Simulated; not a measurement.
A run of the program is set up as follows.

Contents of input.yaml:

```yaml
crystal:
  lattice:
    - [3.5626663367, 0.0, 0.0]
    - [0.0, 3.5626663367, 0.0]
    - [0.0, 0.0, 3.5626663367]
  atoms:
    - { symbol: Mo, position: [0.0, 0.0, 0.0], spin: 0.7428571429 }
    - { symbol: Co, position: [0.0, 0.5, 0.5], spin: 1.4857142857 }
    - { symbol: Co, position: [0.5, 0.0, 0.5], spin: 1.4857142857 }
    - { symbol: Co, position: [0.5, 0.5, 0.0], spin: 1.4857142857 }
hamiltonian:
  xc: pbesol
  pseudopotentials: { kind: paw }
magnetization:
  spin_polarized: true
  initial_magnetization: 5.2
  spin_locking: { lock_magnetization: hard }
kpoints:
  mp_grid: { grid: [6, 6, 6] }
scf:
  occupations: { method: fermi_dirac, width: 0.05 }
  lower_state_search: "off"
output:
  forces: true
  stress: true
  eigenvalues: true
  write_density: true
  write_potential: true
  elf: true
  volumetric_format: npy
```

Potentials or basis: built-in PAW.

Run with:

```sh
$ dft run input.yaml --threads 2 --pin off --max-ram 5632MiB --backend cpu --events-out ev --progress --plain --runs-dir out
```

(1) Predict the pressure.

## Answers

(1) 11.5 GPa.

Caveat: the total moment is fixed, so each spin has its own Fermi level; the PAW data sets come from PBE, with cores solved anew for the run's functional, which leaves a small shift of forces and pressure; the thresholds are loose for stress.

The PBEsol single point behind this (4 atoms in its input) needed 3.8 s of wall time on 2 threads of Arm Neoverse V1, with a peak memory of 0.35 GiB. The host was shared with other jobs. The program was a development build.
